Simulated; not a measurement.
**Lattice dynamics at Γ of Ta₂O₅ (Cmmm)**

Perturbation theory with PBEsol on the PBEsol cell, ground state and force constants on a 6×6×4 mesh. Calculated for a static, non-magnetic cell.

Space group Cmmm (No. 65), orthorhombic; a = 3.839 Å, b = 13.008 Å, c = 3.860 Å in the conventional setting, 13.77 Å³ an atom. Around Ta lie 6 O at 1.90–2.20 Å; around O lie 2 Ta at 1.93 Å; around O lie 3 Ta at 1.99–2.20 Å; around O lie 2 Ta at 1.90 Å.

```
CELL_PARAMETERS angstrom
3.83935 0.00000 -0.02918
0.00000 3.85982 0.00000
-1.86770 0.00000 6.51852
ATOMIC_POSITIONS crystal
Ta 0.64614 0.00000 0.79214
Ta 0.35386 0.00000 0.20786
O 0.64993 0.50000 0.79927
O 0.35007 0.50000 0.20073
O 0.18522 0.00000 0.87025
O 0.81478 0.00000 0.12975
O 0.50000 0.00000 0.50000
```

Optical modes without the longitudinal term (negative means imaginary):

| ω (cm⁻¹) | degeneracy | IR intensity, summed over the level ((D/Å)²/amu) |
| --- | --- | --- |
| -23 | 1 | 0.00 |
| 49 | 1 | 17.39 |
| 81 | 1 | 118.97 |
| 97 | 1 | 0.00 |
| 150 | 1 | 0.00 |
| 156 | 1 | 25.33 |
| 201 | 1 | 14.20 |
| 210 | 1 | 0.00 |
| 244 | 1 | 0.00 |
| 266 | 1 | 0.00 |
| 310 | 1 | 0.71 |
| 362 | 1 | 31.66 |
| 484 | 1 | 0.00 |
| 501 | 1 | 0.00 |
| 521 | 1 | 64.23 |
| 541 | 1 | 95.40 |
| 665 | 1 | 0.00 |
| 848 | 1 | 40.49 |

One optical level at Γ is imaginary (23i cm⁻¹, printed negative). The program warns that the force constants, and all that is formed from them, aren't settled on this k mesh, so whether the cell is unstable needs a finer one. Of the real levels 9 are infrared active, the strongest at 81 cm⁻¹.

The clamped-ion dielectric constant comes out as 4.73, 6.74 and 4.76 along x, y and z. Born charges, averaged over directions: Ta +7.99, O -3.48 to -2.90 e.

For comparison, on the r2SCAN cell the mean ε∞ is 4.88 with r2SCAN (ground state on 6×6×6; least gap 2.69 eV in its run on 8×6×8 and the special points).

No spin-orbit coupling is included; it can move band edges with weight on the heavy atoms by tenths of an eV.

Time and hardware: 7 timed runs behind this took 9.9 s to 4.2 min of wall time each (median 25 s), on 4 threads of Arm Neoverse V1. Among them: PBE band structure (7 atoms), 9.9 s; PBEsol relaxation (7 atoms), 21 s; PBE relaxation (7 atoms), 22 s; r2SCAN single point (7 atoms), 25 s; r2SCAN relaxation (7 atoms), 41 s; PBEsol phonon run, 3.4 min. Launch command: `dft run input.yaml --threads 4 --pin off --max-ram 6451MiB --backend cpu --events-out ev --progress --plain --runs-dir out`. This isn't a like-for-like benchmark. The hosts were shared, so the times are rough. The program was a development build.
